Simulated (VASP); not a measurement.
A calculation with VASP 6.6.1 of MnAu (ASE script, structure by space group and Wyckoff sites):

File run.py:

```python
from ase.calculators.vasp import Vasp
from ase.dft.bandgap import bandgap
from ase.spacegroup import crystal

atoms = crystal(
    ['Au', 'Mn'],
    basis=[[0.0, 0.0, 0.0], [0.5, 0.5, 0.5]],
    spacegroup=221,
    setting=1,
    cellpar=[3.20775807, 3.20775807, 3.20775807, 90.0, 90.0, 90.0],
    primitive_cell=True,
)
atoms.set_initial_magnetic_moments([0.0, 4.0])
calc = Vasp(
    directory='calc',
    xc='rpbe',
    pp='PBE',
    setups={'base': 'minimal', 'Au': '_GW', 'Mn': '_GW'},
    prec='Accurate',
    encut=550,
    ediff=1e-06,
    ismear=0,
    sigma=0.05,
    lreal=False,
    lasph=True,
    nelm=120,
    algo='Normal',
    isif=2,
    lwave=False,
    lcharg=True,
    ispin=2,
    lorbit=11,
    lmaxmix=4,
    lelf=True,
    lvhar=True,
    kpts=[8, 8, 8],
    gamma=True,
)
atoms.calc = calc

print('energy (eV):', atoms.get_potential_energy())
print('free energy (eV):', atoms.get_potential_energy(force_consistent=True))
print('forces (eV/A):')
print(atoms.get_forces())
print('stress (eV/A^3, Voigt):', atoms.get_stress())
print('Fermi level (eV):', calc.get_fermi_level())
print('moment (muB):', atoms.get_magnetic_moment())
print('site moments (muB):', atoms.get_magnetic_moments())
gap, top, bottom = bandgap(calc)
print('band gap (eV):', gap, 'from (spin, k, band)', top, 'to', bottom)
```

Potentials or basis: VASP PAW PBE potentials, release 64 (Au_GW, Mn_GW).

The run is started by

```bash
$ python run.py
```

The cell comes from a database or a generator and needn't be the stable form of this composition.

Question: Write the same calculation in another form: native input, structure from a POSCAR.

Answer: As run:

INCAR

```
SYSTEM = MnAu
ALGO = Normal
EDIFF = 1E-7
ENCUT = 550
GGA = RP
ISIF = 2
ISMEAR = 0
ISPIN = 2
LASPH = .TRUE.
LCHARG = .FALSE.
LMAXMIX = 4
LORBIT = 11
LREAL = .FALSE.
LWAVE = .FALSE.
MAGMOM = 0 4
NBANDS = 20
NELM = 120
PREC = Accurate
SIGMA = 0.05
```

Contents of KPOINTS:

```
k-points
0
G
  8 8 8
  0 0 0
```

The input POSCAR:

```
MnAu
3.2078
    0.999986928736      0.000000000000      0.000000000000
    0.000000000000      0.999986928736      0.000000000000
    0.000000000000      0.000000000000      0.999986928736
Au Mn
1 1
Direct
    0.0000000000      0.0000000000      0.0000000000
    0.5000000000      0.5000000000      0.5000000000
```

Potentials or basis: VASP PAW PBE potentials, release 64 (Au_GW, Mn_GW).

Launch:

```console
$ cat potpaw_PBE.64/Au_GW/POTCAR potpaw_PBE.64/Mn_GW/POTCAR > POTCAR
$ mpirun -np 1 vasp_std > vasp.out
```

Both were run:

|  | ASE script, structure by space group and Wyckoff sites | native input, structure from a POSCAR |
| --- | --- | --- |
| Pressure | 4.5 GPa | 4.5 GPa |
| Band gap on the k mesh | none (metal or under the smearing width) | none (metal or under the smearing width) |
| Net moment | 4.11 μB per cell | 4.11 μB per cell |
| Site moments | Au +0.03; Mn +3.93 μB | Au +0.03; Mn +3.93 μB |
| Valence electrons inside the program's atomic spheres | Au 10.18; Mn 5.69 | Au 10.18; Mn 5.69 |

Keys that steer only the numerical path or the files written may differ.

Caveat: the PAW data sets were made with another functional, which shifts forces and pressure a little.

Of two timed runs behind this (RPBE single point; inputs of 2 atoms), the shorter took 56 s of wall time and the longer 64 s, on one MPI rank of AMD EPYC 7R13 (Zen 3). The hosts were shared with other jobs.
